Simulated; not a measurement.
HfB2: the effect of functional

HfB2:

```
Hf B
1.0
     3.18132    0.00000    0.00000
    -1.59066    2.75510    0.00000
     0.00000    0.00000    3.52579
Hf B
1 2
Cartesian
  0.0000 0.0000 0.0000
  1.5907 0.9184 1.7629
  0.0000 1.8367 1.7629
```

The cell isn't the ideal one: volume scaled by 1.04.

Alike in all runs:

```yaml
Program: an electronic-structure code
Task: single point
Potentials_or_basis: all-electron LAPW, scalar-relativistic
Basis_error_allowed: 0.002 eV/atom
k_mesh: 10 × 10 × 8
Occupations: fermi-dirac, width 0.05 eV
Spin: no spin polarisation
```

Q: One run gave: pressure -9.9 GPa. Which functional did it use?
A. PBEsol
B. r2SCAN
C. LDA

A: B.

| functional | cutoff | pressure (GPa) |
| --- | --- | --- |
| LDA | 256 eV (chosen from the basis error) | -18.6 |
| PBEsol | 253 eV (chosen from the basis error) | -13.2 |
| r2SCAN | 253 eV (chosen from the basis error) | -9.9 |

The runs don't all hold the same shells in valence.

Wall times with 3 atoms in the input: r2SCAN single point, 7.2 s on 2 threads of Arm Neoverse V2; PBEsol single point, 7.3 s on 2 threads of Arm Neoverse V1; LDA single point, 7.5 s on 2 threads of Arm Neoverse V2. This isn't a like-for-like benchmark. The hosts were shared, and the program was a development build.
